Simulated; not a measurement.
## Straining MnAl

Theory: DFT PBEsol, scalar-relativistic, plane waves, PAW. Run with 420 eV cutoff, 16×16×12 k-mesh, Gaussian smearing of 0.10 eV, collinear spin.

Starting point, cell and atoms relaxed:

```
Mn Al
1.0
     2.73313    0.00000    0.00000
     0.00000    2.73313    0.00000
     0.00000    0.00000    3.40861
Mn Al
1 1
Direct
  0.50000 0.50000 0.50000
  0.00000 0.00000 0.00000
```

Deformation: all cell vectors scaled alike, the atoms relaxed, all within the symmetry that the strain leaves. Energies are extrapolated to zero smearing. Stress is positive in compression, on the Cartesian axes of the cell above.

| strain (%) | ΔE (meV/atom) | a (Å) | b (Å) | c (Å) | σxx (GPa) | σyy (GPa) | σzz (GPa) | moment (μB/cell) |
| --- | --- | --- | --- | --- | --- | --- | --- | --- |
| -3.0 | 53.6 | 2.651 | 2.651 | 3.306 | 17.63 | 17.63 | 14.91 | 2.10 |
| -2.0 | 22.9 | 2.678 | 2.678 | 3.340 | 10.95 | 10.95 | 9.30 | 2.15 |
| -1.0 | 5.5 | 2.706 | 2.706 | 3.375 | 5.09 | 5.09 | 4.29 | 2.19 |
| +0.0 | 0.0 | 2.733 | 2.733 | 3.409 | 0.00 | 0.00 | 0.00 | 2.24 |
| +1.0 | 5.2 | 2.760 | 2.760 | 3.443 | -4.42 | -4.42 | -3.61 | 2.29 |
| +2.0 | 20.0 | 2.788 | 2.788 | 3.477 | -8.28 | -8.28 | -6.62 | 2.34 |
| +3.0 | 43.3 | 2.815 | 2.815 | 3.511 | -11.59 | -11.59 | -9.20 | 2.39 |

Cost: 7 of the runs behind this (PBEsol single point; inputs of 2 atoms) took 17 to 37 s of wall time each (median 30 s), on one thread (processor not recorded). The program was a development build.
